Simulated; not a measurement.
# TaN: the effect of functional

Crystal: TaN.

```xyz
2
Lattice="0.0000 2.2260 2.2260 2.2260 0.0000 2.2260 2.2260 2.2260 0.0000" Properties=species:S:1:pos:R:3 pbc="T T T"
Ta    2.2260    2.2260    2.2260
N     0.0000    0.0000    0.0000
```

The cell comes from a database or a generator and needn't be the stable form of this composition.

The cell isn't the ideal one: volume scaled by 1.02.

Alike in all runs:

| Item | Value |
| --- | --- |
| Program | unnamed code |
| Task | single point |
| Potentials or basis | all-electron LAPW, scalar-relativistic |
| Cutoff | 350 eV (chosen from the basis error) |
| Basis error allowed | 0.001 eV/atom |
| k mesh | 10 × 10 × 10 |
| Occupations | fermi-dirac, width 0.05 eV |
| Spin | no spin polarisation |

```tsv
functional	pressure (GPa)
LDA	-22.7
PBEsol	?
r2SCAN	-12.2
```

**Question.** What does the run with functional PBEsol give?

**Answer.** Pressure -16.5 GPa.

Wall-clock times with 2 atoms in the input: LDA single point, 14 s; PBEsol single point, 14 s; r2SCAN single point, 16 s. They ran on one thread of Arm Neoverse V1. Each time covers all that its run computed. The hosts were shared, and the program was a development build.
